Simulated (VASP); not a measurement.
Runs of VASP 6.6.1 on YSi2. The structure is hexagonal, space group P6/mmm (No. 191). Conventional cell: a = 4.067 Å, b = 4.067 Å, c = 3.892 Å, α = 90.00°, β = 90.00°, γ = 120.00°. Around Y (site symmetry 6/mmm) lie 12 Si at 3.05 Å. Si (site symmetry -6m2) has 3 Si at 2.35 Å as nearest neighbours. The cell comes from a database or a generator and needn't be the stable form of this composition.

```csv
level,k mesh,cutoff (eV),smearing,gap on the mesh (eV),pressure (GPa)
PBEsol,12 × 12 × 10,900,gaussian 0.1 eV,none,0.0
PBEsol,12 × 12 × 10,700,gaussian 0.1 eV,none,0.0
PBEsol,12 × 12 × 10,520,gaussian 0.5 eV,none,0.1
r2SCAN,12 × 12 × 10,520,gaussian 0.1 eV,none,(a)
PBEsol,18 × 18 × 16,520,gaussian 0.1 eV,none,0.0
```

Alike in all rows: task single point; potentials or basis VASP PAW PBE potentials, release 64 (Y_sv, Si); no spin polarisation; cell as given.

Task: Fill in the values left out.

Result: (a) 2.4.

Caveats: the PAW data sets were made with another functional, which shifts forces and pressure a little.

A k mesh can miss the band edges, and the runs leave out spin-orbit coupling on Y.

A gap of «none» marks a metal or a gap under the smearing width.

Wall times with 3 atoms in the input: PBEsol single point (4 runs), 1.7 to 5.5 min each; r2SCAN single point, 9.4 min. They ran on one MPI rank of Intel Xeon Platinum 8488C (Sapphire Rapids). Launch command: `mpirun -np 1 vasp_std > vasp.out`. This isn't a like-for-like benchmark. The hosts were shared with other jobs, which can slow a run.
